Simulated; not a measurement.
## WN2: band structure with r2SCAN

WN2:

```
W N
1.0
     2.91641    0.00000    0.00000
    -1.45821    2.52569    0.00000
     0.00000    0.00000    3.90111
W N
1 2
Direct
  0.66667 0.33333 0.50000
  0.00000 0.00000 0.18175
  0.00000 0.00000 0.81825
```

The cell comes from a database or a generator and needn't be the stable form of this composition.

```yaml
Program: an electronic-structure code
Task: band structure
Functional: r2SCAN
Potentials_or_basis: built-in PAW
Cutoff: "500 eV (not typed: the program's choice for these potentials)"
k_mesh: 10 × 10 × 7
Occupations: fermi-dirac, width 0.05 eV
Spin: no spin polarisation
Path: "[[\"G\", \"M\", \"K\", \"G\", \"A\", \"L\", \"H\", \"A\"], [\"L\", \"M\"], [\"K\", \"H\"]]"
Points_for_each_segment_of_the_path: 14
```

The pressure is -2.5 GPa, the largest force is 0.074 eV/Å and the band gap along the path is 1.23 eV, indirect (least direct gap 1.55 eV).

Forces in eV/Å, atoms in the order of the input:
```
W    0.000  0.000  0.000
N    0.000  0.000  0.074
N    0.000  0.000 -0.074
```

Stress tensor (GPa, compression positive):
```
-2.35  0.00  0.00
 0.00 -2.35  0.00
 0.00  0.00 -2.91
```

Levels at the corners of the path, in eV from the valence-band top:
```tsv
point	band 10	band 11	band 12	band 13	band 14	band 15
Γ	-2.17	-2.17	-1.10	1.52	1.52	3.86
M	-4.03	-3.22	-2.28	3.29	3.58	5.66
K	-6.11	-1.44	-0.83	1.35	4.90	5.08
Γ	-2.17	-2.17	-1.10	1.52	1.52	3.86
A	-4.51	-4.51	-3.40	2.80	2.80	4.89
L	-5.72	-2.02	-1.14	3.95	4.06	4.56
H	-3.88	-3.77	0.00	1.76	1.89	4.72
A	-4.51	-4.51	-3.40	2.80	2.80	4.89
L	-5.72	-2.02	-1.14	3.95	4.06	4.56
M	-4.03	-3.22	-2.28	3.29	3.58	5.66
K	-6.11	-1.44	-0.83	1.35	4.90	5.08
H	-3.88	-3.77	0.00	1.76	1.89	4.72
```

Wall time 6.6 s on 2 threads of Intel(R) Xeon(R) Processor @ 2.70GHz (shared host), peak memory 0.43 GiB.

Caveat: spin-orbit coupling is left out, which moves the levels of the heavy elements; the PAW data sets come from PBE, with cores solved anew for the run's functional, which leaves a small shift of forces and pressure.
